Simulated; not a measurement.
**Cu and its substituted relatives**

All numbers below come from an electronic-structure code, DFT PBEsol, scalar-relativistic, plane waves, PAW. Run with 420 eV cutoff, 18×18×6 k-mesh, Gaussian smearing of 0.10 eV, no spin polarisation.

Starting point, cell and atoms relaxed:

```
CELL_PARAMETERS angstrom
2.51980 0.00000 0.00000
-1.25990 2.18221 0.00000
0.00000 0.00000 8.23525
ATOMIC_POSITIONS crystal
Cu 0.00000 0.00000 0.00000
Cu 0.33333 0.66667 0.25000
Cu 0.00000 0.00000 0.50000
Cu 0.66667 0.33333 0.75000
```

Each substitution replaces an element on all its sites; cell and atoms are then relaxed within the symmetry of the start. The crystals needn't be the stable forms of their compositions. Lengths are those of the primitive cell. Mesh and smearing follow each crystal's size and gap, and collinear spin was kept, from parallel moments, in Co alone; the others ran without spin polarisation.

Energies of formation count from the elements' standard states in the same functional (gases as molecules, bromine and mercury as crystals, carbon as graphite, phosphorus as black phosphorus), at zero temperature and without zero-point motion.

```
formula V (Å³/atom) a (Å) b (Å) c (Å) gap (eV) space group  ΔH_f (eV/atom) moment (μB/cell)
     Cu        11.32  2.520  2.520  8.235     metal P6_3/mmc (194)           0.005              0.00
```

Task: One substitution gave 71.20 Å³/atom, a metal and a formation energy of -0.001 eV/atom. Which?
A. Cu→Co
B. Cu→K
C. Cu→Ag
D. Cu→Fe

Result: B. K.

Time and hardware: 10 of the runs behind this took 1.3 to 60 s of wall time each (median 16 s), on 1 to 4 threads of AMD EPYC 9R45 (Zen 5), where recorded. Launch command of the longest: `dft run input.yaml --threads 1 --pin off --max-ram 2560MiB --backend cpu --events-out ev --progress --plain --runs-dir out`. Some hosts were shared, so the times are rough. The program was a development build.
